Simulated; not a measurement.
**LaGe₂Pt₂: field gradients at two levels of theory**

Cell: a computed structure from the Materials Project (it need not be an observed phase), ions relaxed with PBE at fixed cell.

```cif
data_LaGe2Pt2
_symmetry_space_group_name_H-M 'P2_1/c'
_symmetry_Int_Tables_number 14
_cell_length_a 9.8500
_cell_length_b 4.4584
_cell_length_c 8.8856
_cell_angle_alpha 90.000
_cell_angle_beta 90.931
_cell_angle_gamma 90.000
loop_
_atom_site_label
_atom_site_type_symbol
_atom_site_symmetry_multiplicity
_atom_site_Wyckoff_symbol
_atom_site_fract_x
_atom_site_fract_y
_atom_site_fract_z
La La 4 e 0.7563 0.7448 0.8713
Ge5 Ge 4 e 0.0002 0.7578 0.1253
Ge6 Ge 4 e 0.6214 0.1943 0.6091
Pt13 Pt 4 e 0.4996 0.6817 0.6405
Pt14 Pt 4 e 0.8752 0.2564 0.1227
```

One atom of each set is listed.

First run. Level of theory: DFT, PBE, plane waves and PAW, scalar-relativistic, 420 eV cutoff, Γ-centred 4×8×4 k-points, Fermi–Dirac smearing 0.05 eV.

```tsv
site	V_zz (10²¹ V/m²)	η
La	-3.27	0.73
Ge5	-7.33	0.18
Ge6	3.07	0.80
Pt13	9.50	0.19
Pt14	2.06	0.57
```

Second run. The same atoms and settings, except that the functional is LDA.

(1) Given the first result, estimate the second.

Results:

(1) 

| site | V_zz | η | change of V_zz |
| --- | --- | --- | --- |
| La | -3.39 | 0.71 | -0.12 |
| Ge5 | -7.22 | 0.18 | +0.11 |
| Ge6 | 3.01 | 0.82 | -0.06 |
| Pt13 | 9.00 | 0.23 | -0.50 |
| Pt14 | 1.88 | 0.40 | -0.18 |

The largest change of V_zz is on Pt13, from 9.50 to 9.00. In per cent, |V_zz| changes by +4 on La, -2 on Ge, -9 to -5 on Pt (all sites that start above 2). Where |V_zz| stays above 0.1, η moves most on Pt14, from 0.57 to 0.40.

The run finds no gap above 0.1 eV (a metal, or nearly one), so the gradients can move by 10 % or more with the k-mesh. Spin–orbit coupling is left out, which by the program's warning shifts gradients at and beside heavy atoms such as Pt by some per cent, and by up to a factor of two.
For the second run: At this cell the LDA pressure is -6 GPa, so with LDA the cell would shrink if it were relaxed.

Run times: of two timed runs behind this (inputs of 20 atoms), the shorter took 51 s of wall time and the longer 93 s, on 4 threads of Intel Xeon 6975P-C (Granite Rapids). Launch command: `dft run input.yaml --threads 4 --pin off --max-ram 8192MiB --backend cpu --events-out ev --progress --plain --runs-dir out`. The hosts were shared, so the times are rough. The program was a development build.
